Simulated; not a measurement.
The system is CrAgS2.

```xyz
4
Lattice="1.7487 1.0096 6.8270 -1.7487 1.0096 6.8270 0.0000 -2.0192 6.8270" Properties=species:S:1:pos:R:3 pbc="T T T"
Ag    0.0000    0.0000   17.2860
Cr    0.0000    0.0000    0.0000
S     0.0000    0.0000    5.4459
S     0.0000    0.0000   14.9245
```

Base run:

```yaml
Program: an electronic-structure code
Functional: PBE
Potentials_or_basis: built-in PAW
Cutoff: 250 eV
Density_cutoff: 1000 eV
k_mesh: 9 × 9 × 9
Occupations: fermi-dirac, width 0.05 eV
Spin: collinear spin, ferromagnetic start
Starting_moments: "[0.0, 3.0, 0.0, 0.0] μB"
```

Its results: band gap on the k mesh 0.72 eV, indirect (least direct gap 0.91 eV); pressure 1.7 GPa; net moment 3.00 μB per cell; site moments Ag +0.01; Cr +2.67; S -0.02, -0.06 μB; largest force 0.572 eV/Å.

Problem. The run is repeated on the same cell with these changes: cutoff from 250 eV to 420 eV (not typed: the program's choice for these potentials); k mesh from 9 × 9 × 9 to 12 × 12 × 12. What comes out?

Solution. Band gap on the k mesh 0.72 eV, indirect (least direct gap 0.93 eV); pressure 1.1 GPa; net moment 3.00 μB per cell; site moments Ag +0.01; Cr +2.66; S -0.02, -0.06 μB; largest force 0.542 eV/Å.

Caveats: a cell with one magnetic atom can't hold antiferromagnetic order, which such compounds often take; odd divisions of the mesh miss points on the zone boundary, where band edges often lie, so the gap on the mesh can be too wide (some runs); the pressure holds a Pulay correction of +45.4 GPa for the finite cutoff (some runs); the cutoff lies under the one recommended for these potentials (some runs).

A k mesh can miss the band edges.

Run times: of two timed runs behind this (PBE single point; inputs of 4 atoms), the shorter took 11 s of wall time and the longer 43 s, on 2 threads of Arm Neoverse V2. Launch command: `dft run input.yaml --threads 2 --pin off --max-ram 5120MiB --backend cpu --events-out ev --progress --plain --runs-dir out`. The hosts were shared with other jobs. The program was a development build.
